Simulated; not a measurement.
# Fitting the PBEsol energy curve of CsH

```cif
data_structure
_symmetry_space_group_name_H-M 'Fm-3m'
_symmetry_Int_Tables_number 225
_cell_length_a 6.3760
_cell_length_b 6.3760
_cell_length_c 6.3760
_cell_angle_alpha 90.000
_cell_angle_beta 90.000
_cell_angle_gamma 90.000
_cell_volume 259.21
loop_
_atom_site_label
_atom_site_type_symbol
_atom_site_symmetry_multiplicity
_atom_site_Wyckoff_symbol
_atom_site_fract_x
_atom_site_fract_y
_atom_site_fract_z
_atom_site_occupancy
Cs1 Cs 4 a 0.00000 0.00000 0.00000 1
H1 H 4 b 0.50000 0.00000 0.00000 1
```

The cell was scaled at fixed shape and fractions and run with an electronic-structure code, all-electron LAPW, scalar-relativistic; PBEsol, k mesh 7 × 7 × 7 on the cell of 2 atoms, fermi-dirac occupations of 0.05 eV, no spin polarisation, no spin-orbit coupling. Energies are those that the program minimises, any entropy of the smearing included.

```tsv
V (Å³/atom)	energy over the lowest row (meV/atom)
30.4567	0.000
31.1047	0.256
31.7527	?
32.4007	3.101
33.0488	5.534
33.6968	8.557
34.3448	12.116
```

Fit the third-order Birch-Murnaghan form, give V0, B0 and B′, and predict the energy left open.

With y = (V0/V)^(2/3), E = E0 + (9 V0 B0/16) [(y - 1)³ B′ + (y - 1)² (6 - 4y)]. Least squares through the rows shown give V0 = 30.5825 Å³/atom, E0 = -0.017 meV, B0 = 10.15 GPa (1 eV/Å³ = 160.218 GPa) and B′ = 3.86, with a largest miss of 0.006 meV. At V = 31.7527 the form with these constants gives 1.317 meV; the run gave 1.317 meV an atom.

Time and hardware: the PBEsol equation of state behind this (2 atoms in its input) took 17 s of wall time on one thread of AMD EPYC 7R43 (Zen 3). The host was shared, so the time is rough. The program was a development build.
